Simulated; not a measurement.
**KNiF$_{3}$: computed DOS**

```yaml
crystal:
  lattice:
    - [4.00000, 0.00000, 0.00000]
    - [0.00000, 4.00000, 0.00000]
    - [0.00000, 0.00000, 4.00000]
  atoms:
    - { symbol: K, position: [0.00000, 0.00000, 0.00000] }
    - { symbol: Ni, position: [0.50000, 0.50000, 0.50000] }
    - { symbol: F, position: [0.50000, 0.50000, 0.00000] }
    - { symbol: F, position: [0.00000, 0.50000, 0.50000] }
    - { symbol: F, position: [0.50000, 0.00000, 0.50000] }
```

The geometry is COD entry 5910032, unchecked; take it as a test cell. It is an old determination, and later ones may differ.

Semilocal functionals without U often leave such compounds metallic or with too small a gap, and the real magnetic order may differ.

Other magnetic orders may lie lower; this is the state that the run reached.

The calculation used DFT, PBE, all-electron LAPW, scalar-relativistic.

The runs use a Γ-centred 7×7×7 k mesh, Fermi–Dirac smearing of 0.05 eV, basis error target 1 meV/atom, spin-polarised from start moments Ni2 1.5 μB, ending with a cell moment of 2.00 μB.

States per eV and cell, averaged over 0.4 eV, from -12.2 to 6.8 eV, with energies (bin centres) from the valence-band top; empty bins are left out. The partial columns, the largest 5 alone, are projections on Löwdin-orthogonalised atomic shells (those that the program's projection atoms carry: the occupied ones and, for some elements, an empty d or f shell; other empty shells have no column), summed over atoms of an element and both spins. Weights on diffuse s and p shells depend on that basis and aren't pure angular character.

```csv
E (eV),spin-up,spin-down,F 2p,Ni 3d,K 3p,Ni 4s,K 4s
-12.1,0.05,0.04,0.00,0.00,0.09,0.00,0.00
-11.7,7.45,7.46,0.20,0.01,14.64,0.01,0.02
-7.3,0.11,0.00,0.09,0.00,0.00,0.02,0.00
-6.9,0.89,0.18,0.83,0.08,0.00,0.15,0.00
-6.5,1.06,0.73,1.39,0.18,0.00,0.19,0.00
-6.1,1.91,0.98,2.07,0.66,0.00,0.12,0.00
-5.7,2.24,0.54,2.30,0.39,0.01,0.04,0.00
-5.3,1.62,3.54,4.53,0.52,0.02,0.00,0.02
-4.9,1.79,2.94,3.97,0.58,0.04,0.00,0.08
-4.5,2.23,1.87,3.38,0.57,0.05,0.00,0.05
-4.1,2.43,2.50,4.21,0.61,0.04,0.01,0.03
-3.7,3.52,2.34,5.43,0.31,0.03,0.00,0.03
-3.3,3.48,5.10,8.31,0.17,0.03,0.00,0.01
-2.9,1.22,1.76,2.96,0.01,0.00,0.00,0.00
-2.5,0.27,0.00,0.02,0.24,0.00,0.00,0.00
-2.1,1.04,0.00,0.15,0.86,0.00,0.01,0.00
-1.7,2.55,0.00,0.36,2.16,0.00,0.01,0.00
-1.3,5.69,0.00,1.06,4.59,0.00,0.01,0.01
-0.9,1.58,1.10,0.48,2.16,0.00,0.01,0.00
-0.5,0.81,4.74,0.84,4.68,0.00,0.00,0.00
-0.1,0.57,1.66,0.45,1.77,0.00,0.00,0.00
0.7,0.00,0.15,0.00,0.15,0.00,0.00,0.00
1.1,0.00,1.52,0.07,1.40,0.00,0.01,0.00
1.5,0.00,0.97,0.10,0.84,0.00,0.01,0.00
1.9,0.00,1.06,0.16,0.86,0.00,0.02,0.00
2.3,0.00,0.90,0.18,0.70,0.00,0.01,0.00
2.7,0.00,0.39,0.09,0.30,0.00,0.00,0.00
3.9,0.01,0.00,0.00,0.00,0.00,0.00,0.00
4.3,0.06,0.03,0.00,0.00,0.00,0.02,0.04
4.7,0.08,0.07,0.01,0.00,0.00,0.05,0.06
5.1,0.12,0.10,0.02,0.00,0.00,0.07,0.09
5.5,0.17,0.14,0.03,0.00,0.00,0.10,0.12
5.9,0.21,0.18,0.04,0.00,0.00,0.15,0.14
6.3,0.30,0.23,0.05,0.00,0.00,0.22,0.16
6.7,0.47,0.38,0.09,0.01,0.01,0.40,0.22
```

Q: Which of the resolved shells contributes most in the top eV of the valence band?

A: Ni 3d, with 83 % of all states there; F 2p follows with 16 %.

Q: Where is the centre of the filled Ni 3d states between -14 eV and the top of the filled states?

A: -1.84 eV from the valence-band top.

Run time: the run behind this (5 atoms in its input) took 82 s (wall time) on 2 threads (processor not recorded). The program was a development build.
